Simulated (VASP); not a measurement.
The system is CsI.

```
Cs I
1.0
     0.00000    3.90508    3.90508
     3.90508    0.00000    3.90508
     3.90508    3.90508    0.00000
Cs I
1 1
Direct
  0.00000 0.00000 0.00000
  0.50000 0.50000 0.50000
```

The cell comes from a database or a generator and needn't be the stable form of this composition.

* Program: VASP 6.6.1
* Task: relaxation of cell and atoms
* Functional: PBEsol
* Potentials or basis: VASP PAW PBE potentials, release 64 (Cs_sv, I)
* Cutoff: 600 eV
* k mesh: 6 × 6 × 6
* Occupations: gaussian, width 0.02 eV
* Spin: no spin polarisation

At the start: pressure -0.5 GPa; volume 59.55 Å³/atom.

Problem. How do energy, volume and symmetry change on relaxing?

Solution. Over 4 steps the energy falls by 6.6 meV/atom and the volume is 55.88 Å³/atom (-6.2 %); space group Fm-3m (No. 225, to 0.05 Å).

Step by step:
| step | energy change (eV) | largest force (eV/Å) | pressure (GPa) | volume (Å³) |
| --- | --- | --- | --- | --- |
| 1 | 0.0000 | 0.0000 | -0.53 | 119.10 |
| 2 | -0.0091 | 0.0000 | -0.31 | 115.72 |
| 3 | -0.0130 | 0.0000 | -0.07 | 112.56 |
| 4 | -0.0131 | 0.0000 | 0.00 | 111.76 |

Final structure:
```
Cs I
1.0
     0.00000    3.82318    3.82318
     3.82318    0.00000    3.82318
     3.82318    3.82318    0.00000
Cs I
1 1
Direct
  0.00000 0.00000 0.00000
  0.50000 0.50000 0.50000
```

Caveat: the PAW data sets were made with another functional, which shifts forces and pressure a little.

The PBEsol cell relaxation behind this (2 atoms in its input) took 4.2 min of wall time on one MPI rank of AMD EPYC 7R43 (Zen 3). Command: `mpirun -np 1 vasp_std > vasp.out`. The host was shared, so the time is rough.
